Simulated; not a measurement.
Input of a run:

Contents of run.py:

```python
import json

import ase.io
import numpy as np

import dft as az

atoms = ase.io.read("POSCAR", format="vasp")

calculation = (
    az.Crystal.from_ase(atoms)
    .calculation()
    .kpoints(7, 7, 7)
    .functional("blyp", dispersion="d3bj")
    .pseudopotentials(kind="paw")
    .occupations(method="fixed")
    .relax(force_tolerance=0.01, max_steps=40)
    .forces()
    .stress()
)
outcome = calculation.run(threads=2, events_out="events.jsonl")

report = outcome.report
for line in open("events.jsonl"):
    event = json.loads(line)
    if event["event"] == "scf_iter":
        d = event["data"]
        print(f"SCF {d['iter']:3d}  HF = {d['harris_foulkes_ev']:.6f} eV  dr2 = {d['dr2_ev']:.2e} eV")
    elif event["event"] in ("relax_step", "md_step"):
        d = event["data"]
        print(f"{event['event']} {d['step']:3d}  E = {d['lagrangian_ev']:.6f} eV")
np.set_printoptions(precision=5, suppress=True, linewidth=110)
print("converged:", report["converged"], "after", report["n_iterations"], "iterations")
print(f"free energy {report['free_energy_ev']:.6f} eV, Fermi level {report['fermi_energy_ev']:.4f} eV")
for key in ("band_edges_ev", "magnetization_mub", "site_moments_mub", "site_moments_nc_mub", "forces_ev_ang",
                "stress_gpa"):
    if report.get(key) is not None:
        print(key, np.array(report[key]), sep="\n")
```

Contents of POSCAR:

```
MgSe
1.0
    0.0000000000      2.7255000000      2.7255000000
    2.7255000000      0.0000000000      2.7255000000
    2.7255000000      2.7255000000      0.0000000000
Se Mg
1 1
Direct
    0.5009390000      0.4987480000      0.5025610000
    0.0008940000      0.0023470000      0.0037490000
```

Potentials or basis: built-in PAW.

Command:

```bash
$ python run.py
```

Q: Estimate the band gap on the k mesh.

A: 2.10 eV.

Q: What does it give for the energy gained by relaxing?

A: 0.2 meV/atom.

Final structure:
```xyz
2
Lattice="0.0000 2.7255 2.7255 2.7255 0.0000 2.7255 2.7255 2.7255 0.0000" Properties=species:S:1:pos:R:3 pbc="T T T"
Se    2.7355    2.7366    2.7294
Mg    0.0102    0.0111    0.0040
```

Caveat: odd divisions of the mesh miss points on the zone boundary, where band edges often lie, so the gap on the mesh can be too wide. A k mesh can miss the band edges.

Cost: the BLYP+D3(BJ) relaxation behind this (2 atoms in its input) took 12 s of wall time on 2 threads of Arm Neoverse V1. The host was shared, and the program was a development build.
